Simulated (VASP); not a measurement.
# HRh (Immm) in VASP: single point with PBEsol

Aim: the single point of HRh with PBEsol.

All numbers are computed with VASP 6.6.1; they aren't measurements. Logs are shortened: lines on timing, memory, paths and dates and some standing lists are left out, and cuts for length are marked.

### 1 The cell of the first run

Symmetry: Immm, No. 71, orthorhombic system. The conventional cell has a = 2.779 Å, b = 2.832 Å, c = 4.005 Å, α = 90.00°, β = 90.00°, γ = 90.00°. Around H (site symmetry mmm) lie 6 Rh at 1.98 to 2.00 Å. Around Rh (site symmetry mmm) lie 6 H at 1.98 to 2.00 Å.

The cell comes from a database or a generator and needn't be the stable form of this composition.

### 2 Single point, PBEsol (uniaxial strain along a, b, c and atoms relaxed: -1.5 %)

File INCAR:

```
PREC = Accurate ; ENCUT = 520
EDIFF = 1E-6 ; ISMEAR = 0
SIGMA = 0.1 ; LREAL = F
LASPH = T ; NELM = 100
ALGO = Fast ; ISIF = 2
LWAVE = F ; LCHARG = F
GGA = PS ; NBANDS = 24
```

File KPOINTS:

```
regular mesh
0
Gamma
  14 14 10
```

File POSCAR:

```
HRh
1.0
    1.9649257763      1.9649257763      0.0000000000
   -2.0023291857      2.0023291857      0.0000000000
    0.0000000000      0.0000000000      4.0046583714
H Rh
2 2
Direct
    0.5000000000      0.5000000000      0.0000000000
    0.0000000000      0.0000000000      0.5000000000
    0.0000000000      0.0000000000      0.0000000000
    0.5000000000      0.5000000000      0.5000000000
```

Potentials or basis: VASP PAW PBE potentials, release 64 (H, Rh_pv).

Started as:

```
> cat potpaw_PBE.64/H/POTCAR potpaw_PBE.64/Rh_pv/POTCAR > POTCAR
> mpirun -np 1 vasp_std > vasp.out
```

OUTCAR:

```text
PREC = Accurate
   ENCUT = 520
   EDIFF = 1E-6
   ISMEAR = 0
   LREAL = F
   LASPH = T
   NELM = 100
   ISIF = 2
   GGA = PS

 ion  position               nearest neighbor table
   1  0.500  0.500  0.000-   3 1.98   3 1.98   3 1.98   3 1.98   4 2.00   4 2.00
   2  0.000  0.000  0.500-   4 1.98   4 1.98   4 1.98   4 1.98   3 2.00   3 2.00
   3  0.000  0.000  0.000-   1 1.98   1 1.98   1 1.98   1 1.98   2 2.00   2 2.00   4 2.82   4 2.82
                             4 2.82   4 2.82   4 2.82   4 2.82   4 2.82   4 2.82
   4  0.500  0.500  0.500-   2 1.98   2 1.98   2 1.98   2 1.98   1 2.00   1 2.00   3 2.82   3 2.82
                             3 2.82   3 2.82   3 2.82   3 2.82   3 2.82   3 2.82

  LATTYP: Found a simple orthorhombic cell.
 ALAT       =     2.7788246819
 B/A-ratio  =     1.0190355330
 C/A-ratio  =     1.4411338713

  Lattice vectors:

 A1 = (   1.9649257763,   1.9649257763,   0.0000000000)
 A2 = (  -2.0023291857,   2.0023291857,   0.0000000000)
 A3 = (   0.0000000000,   0.0000000000,   4.0046583714)

Analysis of symmetry for initial positions (statically):
=====================================================================
 Subroutine PRICEL returns following result:

  LATTYP: Found a body centered orthorhombic cell.
 ALAT       =     2.7788246819
 B/A-ratio  =     1.0190355330
 C/A-ratio  =     1.4411338713

  Lattice vectors:

 A1 = (   0.0187017047,  -1.9836274810,  -2.0023291857)
 A2 = (  -0.0187017047,   1.9836274810,  -2.0023291857)
 A3 = (   1.9836274810,  -0.0187017047,   2.0023291857)

   2 primitive cells build up your supercell.

 Routine SETGRP: Setting up the symmetry group for a
 simple orthorhombic supercell.

 Subroutine GETGRP returns: Found  8 space group operations
 (whereof  8 operations were pure point group operations)
 out of a pool of  8 trial point group operations.

The static configuration has the point symmetry D_2h.

Analysis of symmetry for dynamics (positions and initial velocities):
=====================================================================
 Subroutine PRICEL returns following result:

  LATTYP: Found a body centered orthorhombic cell.
 ALAT       =     2.7788246819
 B/A-ratio  =     1.0190355330
 C/A-ratio  =     1.4411338713

  Lattice vectors:

 A1 = (   0.0187017047,  -1.9836274810,  -2.0023291857)
 A2 = (  -0.0187017047,   1.9836274810,  -2.0023291857)
 A3 = (   1.9836274810,  -0.0187017047,   2.0023291857)

   2 primitive cells build up your supercell.

 Routine SETGRP: Setting up the symmetry group for a
 simple orthorhombic supercell.

 Subroutine GETGRP returns: Found  8 space group operations
 (whereof  8 operations were pure point group operations)
 out of a pool of  8 trial point group operations.

The dynamic configuration has the point symmetry D_2h.

 Subroutine INISYM returns: Found  8 space group operations
 (whereof  8 operations are pure point group operations),
 and found     2 'primitive' translations

----------------------------------------------------------------------------------------

                                     Primitive cell

  volume of cell :      15.7560

  direct lattice vectors                    reciprocal lattice vectors
     0.018701705 -1.983627481 -2.002329186     0.249709190 -0.249709190 -0.249709190
    -0.018701705  1.983627481 -2.002329186     0.254462538  0.254462538 -0.249709190
     1.983627481 -0.018701705  2.002329186     0.504171728  0.004753348  0.000000000

  length of vectors
     2.818590056  2.818590056  2.818590056     0.432509005  0.438014893  0.504194135

  position of ions in fractional coordinates (direct lattice)
     0.500000000  0.500000000  0.000000000
     0.000000000  0.000000000  0.000000000

  ion indices of the primitive-cell ions
   primitive index   ion index
                 1           1
                 2           4

----------------------------------------------------------------------------------------

 KPOINTS: regular mesh

Automatic generation of k-mesh.
 Grid dimensions read from file:
 generate k-points for:   14   14   10

 Generating k-lattice:

  Cartesian coordinates                     Fractional coordinates (reciprocal lattice)
     0.018175896  0.018175896  0.000000000     0.071428571  0.000000000  0.000000000
    -0.017836371  0.017836371  0.000000000     0.000000000  0.071428571  0.000000000
     0.000000000  0.000000000  0.024970919     0.000000000  0.000000000  0.100000000

  Length of vectors
     0.025704598  0.025224437  0.024970919

  Shift w.r.t. Gamma in fractional coordinates (k-lattice)
     0.000000000  0.000000000  0.000000000

 Subroutine IBZKPT returns following result:
 ===========================================

 Found    384 irreducible k-points:

 Following reciprocal coordinates:
            Coordinates               Weight
  0.000000  0.000000  0.000000      1.000000
  0.071429  0.000000  0.000000      2.000000
  0.142857  0.000000  0.000000      2.000000
  0.214286  0.000000  0.000000      2.000000
  0.285714  0.000000  0.000000      2.000000
  0.357143  0.000000  0.000000      2.000000
[... 16 lines left out ...]
  0.428571  0.142857  0.000000      4.000000
  0.500000  0.142857  0.000000      2.000000
 [... further k-points ...]
   k-points           NKPTS =    384   k-points in BZ     NKDIM =    384   number of bands    NBANDS=     24
   number of dos      NEDOS =    301   number of ions     NIONS =      4
   total plane-waves  NPLWV =  17280
   dimension x,y,z NGX =    24 NGY =   24 NGZ =   30
   dimension x,y,z NGXF=    48 NGYF=   48 NGZF=   60
   ions per type =               2   2
   NGX,Y,Z   is equivalent  to a cutoff of  14.36, 14.09, 12.45 a.u.
   NGXF,Y,Z  is equivalent  to a cutoff of  28.72, 28.18, 24.91 a.u.
 SYSTEM =  unknown system
   PREC   = accura    normal or accurate (medium, high low for compatibility)
   ISTART =      0    job   : 0-new  1-cont  2-samecut
   ICHARG =      2    charge: 1-file 2-atom 10-const
   ISPIN  =      1    spin polarized calculation?
   LNONCOLLINEAR =      F non collinear calculations
   LSORBIT =      F    spin-orbit coupling
   LASPH  =      T    aspherical Exc in radial PAW
   ENCUT  =  520.0 eV  38.22 Ry    6.18 a.u.   5.17  5.27  7.45*2*pi/ulx,y,z
   NELM   =    100;   NELMIN=  2; NELMDL= -5     # of ELM steps
   EDIFF  = 0.1E-05   stopping-criterion for ELM
   LREAL  =      F    real-space projection
   EDIFFG = 0.1E-04   stopping-criterion for IOM
   NSW    =      0    number of steps for IOM
   IBRION =     -1    ionic relax: 0-MD 1-quasi-New 2-CG
   NFREE  =      0    steps in history (QN), initial steepest desc. (CG)
   ISIF   =      2    stress and relaxation
   ISYM   =      2    0-nonsym 1-usesym 2-fastsym
   POTIM  = 0.5000    time-step for ionic-motion
   TEBEG  =    0.0;   TEEND  =   0.0 temperature during run
   PSTRESS=    0.0 pullay stress
   NELECT =      32.0000    total number of electrons
   NUPDOWN=      -1.0000    fix difference up-down
   EMIN   =  10.00;   EMAX   =-10.00  energy-range for DOS
   EFERMI =   0.00;   METHOD = LEGACY
   ISMEAR =     0;   SIGMA  =   0.10  broadening in eV -4-tet -1-fermi 0-gaus
   EFERMI_NEDOS =   21; number of points for ismear=-14 and -15
   IALGO  =     68    algorithm
   IMIX   =      4    mixing-type and parameters
     AMIX     =   0.40;   BMIX     =  1.00
     AMIX_MAG =   1.60;   BMIX_MAG =  1.00
  volume/ion in A,a.u.               =       7.88        53.16
  Fermi-wavevector in a.u.,A,eV,Ry     =   1.645505  3.109553 36.840300  2.707686
  Thomas-Fermi vector in A             =   2.735291
   LORBIT       =      0    0 simple, 1 ext, 2 COOP (PROOUT), +10 PAW based schemes
   GGA     = PS    functional components
   LHFCALC =     F    Hartree Fock is set to
   AEXX    =    0.0000 exact exchange contribution
   IVDW    =     0    specifies the selected vdW correction
   LEPSILON=     F    determine dielectric tensor
   LRPA    =     F    only Hartree local field effects (RPA)
 non-spin polarized calculation
 RMM-DIIS sequential band-by-band and
 Gauss-broadening in eV      SIGMA  =   0.10
  energy-cutoff  :      520.00
  volume of cell :       31.51
 maximum number of plane-waves:       874
 NGX is ok and might be reduce to    24
   NGX = 11   NGY = 11   NGZ = 15

 number of electron      31.9999994 magnetization

 Free energy of the ion-electron system (eV)
  ---------------------------------------------------
  ext. energy  EPLUGINS =         0.00000000
  ---------------------------------------------------
  free energy    TOTEN  =       -22.92756042 eV

  energy without entropy =      -22.90392026  energy(sigma->0) =      -22.91574034

 E-fermi :  11.1581     XC(G=0): -13.9953

 val. band max:       11.1569242922   @ k =   0.4286   0.2143   0.3000
 cond. band min:      11.1583879503   @ k =   0.3571   0.4286   0.2000
 fundamental gap:      0.0014636581
 Fermi energy:        11.1580844484

 k-point     1 :       0.0000    0.0000    0.0000
  band No.  band energies     occupation
      1     -35.5525      2.00000
      2     -35.2813      2.00000
      3     -35.2760      2.00000
      4     -35.1117      2.00000
      5     -35.0975      2.00000
      6     -35.0959      2.00000
[... 16 lines left out ...]
     23      25.1693      0.00000
     24      26.0817      0.00000

 k-point     2 :       0.0714    0.0000    0.0000
  band No.  band energies     occupation
      1     -35.5455      2.00000
      2     -35.2942      2.00000
      3     -35.2724      2.00000
      4     -35.1291      2.00000
      5     -35.1019      2.00000
      6     -35.0969      2.00000
[... 16 lines left out ...]
     23      25.9572      0.00000
     24      26.2534      0.00000

 k-point     3 :       0.1429    0.0000    0.0000
  band No.  band energies     occupation
      1     -35.5251      2.00000
      2     -35.3299      2.00000
      3     -35.2621      2.00000
      4     -35.1780      2.00000
      5     -35.1149      2.00000
      6     -35.0998      2.00000
[... 16 lines left out ...]
     23      26.7070      0.00000
     24      26.9499      0.00000

 k-point     4 :       0.2143    0.0000    0.0000
  band No.  band energies     occupation
      1     -35.4928      2.00000
      2     -35.3802      2.00000
      3     -35.2491      2.00000
      4     -35.2460      2.00000
      5     -35.1366      2.00000
      6     -35.1051      2.00000
[... 16 lines left out ...]
     23      27.0492      0.00000
     24      27.0517      0.00000

 k-point     5 :       0.2857    0.0000    0.0000
  band No.  band energies     occupation
      1     -35.4509      2.00000
      2     -35.4334      2.00000
      3     -35.3296      2.00000
      4     -35.2258      2.00000
      5     -35.1666      2.00000
      6     -35.1134      2.00000
[... 16 lines left out ...]
     23      26.4563      0.00000
     24      26.4916      0.00000

 k-point     6 :       0.3571    0.0000    0.0000
  band No.  band energies     occupation
      1     -35.4772      2.00000
      2     -35.4054      2.00000
      3     -35.4023      2.00000
      4     -35.2044      2.00000
      5     -35.2034      2.00000
      6     -35.1251      2.00000
[... 16 lines left out ...]
     23      25.8139      0.00000
     24      26.6469      0.00000
[... 379 lines left out ...]
 k-point    21 :       0.2857    0.1429    0.0000
  band No.  band energies     occupation
      1     -35.4339      2.00000
      2     -35.4326      2.00000
      3     -35.3428      2.00000
      4     -35.2549      2.00000
      5     -35.1763      2.00000
      6     -35.1514      2.00000
[... 16 lines left out ...]
     23      26.2668      0.00000
     24      27.3820      0.00000

 k-point    22 :       0.3571    0.1429    0.0000
  band No.  band energies     occupation
      1     -35.4787      2.00000
      2     -35.4157      2.00000
      3     -35.3882      2.00000
      4     -35.2338      2.00000
      5     -35.2098      2.00000
      6     -35.1617      2.00000
[... 16 lines left out ...]
     23      25.0337      0.00000
     24      26.4688      0.00000

 k-point    23 :       0.4286    0.1429    0.0000
  band No.  band energies     occupation
      1     -35.5038      2.00000
      2     -35.4716      2.00000
      3     -35.3410      2.00000
      4     -35.2494      2.00000
      5     -35.2123      2.00000
      6     -35.1753      2.00000
[... 16 lines left out ...]
     23      23.6358      0.00000
     24      25.1920      0.00000

 k-point    24 :       0.5000    0.1429    0.0000
  band No.  band energies     occupation
      1     -35.5021      2.00000
      2     -35.5021      2.00000
      3     -35.2938      2.00000
      4     -35.2938      2.00000
      5     -35.1924      2.00000
      6     -35.1924      2.00000
[... 16 lines left out ...]
     23      24.0467      0.00000
     24      24.0467      0.00000

 [... further k-points ...]

------------------------ aborting loop because EDIFF is reached ----------------------------------------

  FORCE on cell =-STRESS in cart. coord.  units (eV):
  Direction    XX          YY          ZZ          XY          YZ          ZX
  --------------------------------------------------------------------------------------
  -------------------------------------------------------------------------------------
  Total        0.4508915      0.4508915      0.2078259      0.2805322      0.0000000      0.0000000
  in kB       22.9247986     22.9247986     10.5665492     14.2631729      0.0000000      0.0000000
  external PRESSURE =      18.8053821 kB  Pullay stress =       0.0000000 kB

 VOLUME and BASIS-vectors are now :
 -----------------------------------------------------------------------------
  energy-cutoff  :      520.00
  volume of cell :       31.51
      direct lattice vectors                 reciprocal lattice vectors
     1.964925776  1.964925776  0.000000000     0.254462538  0.254462538  0.000000000
    -2.002329186  2.002329186  0.000000000    -0.249709190  0.249709190  0.000000000
     0.000000000  0.000000000  4.004658371     0.000000000  0.000000000  0.249709190

 POSITION                                       TOTAL-FORCE (eV/Angst)
 -----------------------------------------------------------------------------------
     -0.01870      1.98363      0.00000        -0.000000     -0.000000      0.000000
      0.00000      0.00000      2.00233        -0.000000     -0.000000      0.000000
      0.00000      0.00000      0.00000        -0.000000     -0.000000      0.000000
     -0.01870      1.98363      2.00233         0.000000      0.000000     -0.000000
 -----------------------------------------------------------------------------------
    total drift:                               -0.000000      0.000000     -0.000000

  FREE ENERGIE OF THE ION-ELECTRON SYSTEM (eV)
  ---------------------------------------------------
  free  energy   TOTEN  =       -22.9275604219 eV

  energy  without entropy=      -22.9039202642  energy(sigma->0) =      -22.91574034
```

It took 3.5 min on 1 thread of Intel Xeon Platinum 8259CL at 2.50GHz (Skylake/Cascade Lake), shared host; peak memory 0.33 GiB.

Results:

| Quantity | Value |
| --- | --- |
| Free energy | -22.9276 eV |
| Pressure | 1.9 GPa |
| Band gap on the k mesh | none (metal or under the smearing width) |

Levels at points of the mesh, in eV from the Fermi level:
```tsv
k point	band 12	band 13	band 14	band 15	band 16	band 17	band 18	band 19	band 20	band 21
(0.00, 0.00, 0.00)	-2.88	-1.43	-1.34	-0.09	0.48	0.49	1.27	5.98	9.85	10.49
(0.50, 0.00, 0.00)	-3.92	-2.51	-2.51	-1.30	-1.30	1.26	1.26	7.13	7.13	11.14
(0.00, 0.50, 0.00)	-3.87	-2.28	-2.28	-1.22	-1.22	1.06	1.06	6.96	6.96	10.96
(0.50, 0.50, 0.00)	-0.09	0.45	0.45	0.52	0.52	1.45	1.45	6.14	6.14	9.98
(0.00, 0.00, 0.50)	-2.68	-1.70	-1.70	-1.57	-1.57	-0.75	-0.75	8.76	8.76	14.47
(0.50, 0.00, 0.50)	-3.44	-3.34	-3.34	-0.02	-0.02	0.11	0.11	6.30	6.30	9.66
(0.00, 0.50, 0.50)	-3.48	-3.22	-3.22	-0.01	-0.01	0.04	0.04	6.05	6.05	9.83
(0.50, 0.50, 0.50)	-3.73	-1.82	-1.82	0.52	0.52	5.20	5.20	7.08	7.08	7.10
```

Caveat: the PAW data sets were made with another functional, which shifts forces and pressure a little.
